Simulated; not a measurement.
A relaxation computed with an electronic-structure code, from input to last step.

```yaml
crystal:
  lattice:
    - [4.9250021159, 0.0, 0.0]
    - [-2.4625010579, 4.265176946, 0.0]
    - [0.0, 0.0, 8.062]
  atoms:
    - { symbol: Ta, position: [0.3333333333, 0.6666666667, 0.063] }
    - { symbol: Ta, position: [0.6666666667, 0.3333333333, 0.563] }
    - { symbol: Ta, position: [0.3333333333, 0.6666666667, 0.437] }
    - { symbol: Ta, position: [0.6666666667, 0.3333333333, 0.937] }
    - { symbol: Cr, position: [0.833, 0.666, 0.25] }
    - { symbol: Cr, position: [0.167, 0.833, 0.75] }
    - { symbol: Cr, position: [0.334, 0.167, 0.25] }
    - { symbol: Cr, position: [0.167, 0.334, 0.75] }
    - { symbol: Cr, position: [0.833, 0.167, 0.25] }
    - { symbol: Cr, position: [0.666, 0.833, 0.75] }
    - { symbol: Cr, position: [0.0, 0.0, 0.0] }
    - { symbol: Cr, position: [0.0, 0.0, 0.5] }
basis:
  ecutwfc: 420
kpoints:
  mp_grid: { grid: [6, 6, 2] }
hamiltonian:
  xc: pbe
scf:
  occupations: { method: gaussian, width: 0.1 }
  lower_state_search: "off"
output:
  forces: true
  stress: true
  eigenvalues: true
relax:
  adjacent_minimum: "off"
  f_tol: 0.04
  max_steps: 70
  cell: { stress_tol: 0.4 }
```

```bash
dft run input.yaml --threads 1 --pin off --max-ram 2560MiB --backend cpu --events-out ev --progress --plain --runs-dir out
```

Theory: DFT PBE, scalar-relativistic, plane waves, PAW.

Of 6 frames 5 are shown, positions in Å and forces in eV/Å; the SCF threshold varies from step to step. Steps run on the plane waves of an earlier cell, with a Pulay correction in the pressure. The basis is chosen afresh for the last frame, the zero of the energies, and at times for earlier ones too; energy and pressure step there, also at an unchanged geometry. The mark taken_back stands on steps that the optimiser undid. Spin polarisation was left out; whether the Cr atoms would carry moments isn't shown by this run.

```xyz
12
Lattice="4.9250 0.0000 0.0000 -2.4625 4.2652 0.0000 0.0000 0.0000 8.0620" Properties=species:S:1:pos:R:3:forces:R:3 pbc="T T T" step=1 free_energy_over_end_meV_per_atom=8.08 pressure_GPa=-3.16
Ta    0.0000    2.8435    0.5079    0.0000    0.0000   -0.3847
Ta    2.4625    1.4217    4.5389    0.0000    0.0000   -0.3847
Ta    0.0000    2.8435    3.5231    0.0000    0.0000    0.3847
Ta    2.4625    1.4217    7.5541    0.0000    0.0000    0.3847
Cr    2.4625    2.8406    2.0155    0.0000   -0.6365    0.0000
Cr   -1.2288    3.5529    6.0465    0.5512   -0.3182    0.0000
Cr    1.2337    0.7123    2.0155    0.5512    0.3182    0.0000
Cr    0.0000    1.4246    6.0465    0.0000    0.6365    0.0000
Cr    3.6913    0.7123    2.0155   -0.5512    0.3182    0.0000
Cr    1.2288    3.5529    6.0465   -0.5512   -0.3182    0.0000
Cr    0.0000    0.0000    0.0000    0.0000    0.0000    0.0000
Cr    0.0000    0.0000    4.0310    0.0000    0.0000    0.0000
12
Lattice="4.8757 0.0000 0.0000 -2.4379 4.2225 0.0000 0.0000 0.0000 8.0290" Properties=species:S:1:pos:R:3:forces:R:3 pbc="T T T" step=2 free_energy_over_end_meV_per_atom=9.35 pressure_GPa=2.75 taken_back
Ta    0.0000    2.8150    0.4266    0.0000    0.0000    0.7920
Ta    2.4379    1.4075    4.4411    0.0000    0.0000    0.7920
Ta    0.0000    2.8150    3.5879    0.0000    0.0000   -0.7920
Ta    2.4379    1.4075    7.6023    0.0000    0.0000   -0.7920
Cr    2.4379    2.7979    2.0072    0.0000   -0.1481    0.0000
Cr   -1.2042    3.5102    6.0217    0.1283   -0.0741    0.0000
Cr    1.2337    0.7123    2.0072    0.1283    0.0741    0.0000
Cr    0.0000    1.4245    6.0217    0.0000    0.1481    0.0000
Cr    3.6420    0.7123    2.0072   -0.1283    0.0741    0.0000
Cr    1.2042    3.5102    6.0217   -0.1283   -0.0741    0.0000
Cr    0.0000    0.0000    0.0000    0.0000    0.0000    0.0000
Cr    0.0000    0.0000    4.0145    0.0000    0.0000    0.0000
12
Lattice="4.8961 0.0000 0.0000 -2.4480 4.2401 0.0000 0.0000 0.0000 8.0407" Properties=species:S:1:pos:R:3:forces:R:3 pbc="T T T" step=3 free_energy_over_end_meV_per_atom=0.80 pressure_GPa=0.08
Ta    0.0000    2.8267    0.4796    0.0000    0.0000    0.0505
Ta    2.4480    1.4134    4.5000    0.0000    0.0000    0.0505
Ta    0.0000    2.8267    3.5408    0.0000    0.0000   -0.0505
Ta    2.4480    1.4134    7.5611    0.0000    0.0000   -0.0505
Cr    2.4480    2.8089    2.0102    0.0000   -0.2579    0.0000
Cr   -1.2085    3.5245    6.0305    0.2233   -0.1289    0.0000
Cr    1.2395    0.7156    2.0102    0.2233    0.1289    0.0000
Cr    0.0000    1.4312    6.0305    0.0000    0.2579    0.0000
Cr    3.6566    0.7156    2.0102   -0.2233    0.1289    0.0000
Cr    1.2085    3.5245    6.0305   -0.2233   -0.1289    0.0000
Cr    0.0000    0.0000    0.0000    0.0000    0.0000    0.0000
Cr    0.0000    0.0000    4.0204    0.0000    0.0000    0.0000
12
Lattice="4.8906 0.0000 0.0000 -2.4453 4.2354 0.0000 0.0000 0.0000 8.0715" Properties=species:S:1:pos:R:3:forces:R:3 pbc="T T T" step=4 free_energy_over_end_meV_per_atom=-0.03 pressure_GPa=-0.35
Ta    0.0000    2.8236    0.4873    0.0000    0.0000    0.0118
Ta    2.4453    1.4118    4.5230    0.0000    0.0000    0.0118
Ta    0.0000    2.8236    3.5484    0.0000    0.0000   -0.0118
Ta    2.4453    1.4118    7.5842    0.0000    0.0000   -0.0118
Cr    2.4453    2.7922    2.0179    0.0000    0.0522    0.0000
Cr   -1.1955    3.5138    6.0536   -0.0452    0.0261    0.0000
Cr    1.2498    0.7216    2.0179   -0.0452   -0.0261    0.0000
Cr    0.0000    1.4431    6.0536    0.0000   -0.0522    0.0000
Cr    3.6408    0.7216    2.0179    0.0452   -0.0261    0.0000
Cr    1.1955    3.5138    6.0536    0.0452    0.0261    0.0000
Cr    0.0000    0.0000    0.0000    0.0000    0.0000    0.0000
Cr    0.0000    0.0000    4.0357    0.0000    0.0000    0.0000
12
Lattice="4.8889 0.0000 0.0000 -2.4445 4.2339 0.0000 0.0000 0.0000 8.0649" Properties=species:S:1:pos:R:3:forces:R:3 pbc="T T T" step=6 free_energy_over_end_meV_per_atom=0.00 pressure_GPa=0.00
Ta    0.0000    2.8226    0.4873    0.0000    0.0000   -0.0014
Ta    2.4445    1.4113    4.5198    0.0000    0.0000   -0.0014
Ta    0.0000    2.8226    3.5452    0.0000    0.0000    0.0014
Ta    2.4445    1.4113    7.5776    0.0000    0.0000    0.0014
Cr    2.4445    2.7934    2.0162    0.0000    0.0003    0.0000
Cr   -1.1970    3.5137    6.0487   -0.0003    0.0002    0.0000
Cr    1.2475    0.7202    2.0162   -0.0003   -0.0002    0.0000
Cr    0.0000    1.4405    6.0487    0.0000   -0.0003    0.0000
Cr    3.6414    0.7202    2.0162    0.0003   -0.0002    0.0000
Cr    1.1970    3.5137    6.0487    0.0003    0.0002    0.0000
Cr    0.0000    0.0000    0.0000    0.0000    0.0000    0.0000
Cr    0.0000    0.0000    4.0325    0.0000    0.0000    0.0000
```

The run took 44 s on 1 thread of Intel(R) Xeon(R) 6975P-C (Granite Rapids) (shared host), peak memory 0.59 GiB.

The k mesh is coarse. Spin–orbit coupling is left out, which can shift energies with elements as heavy as these.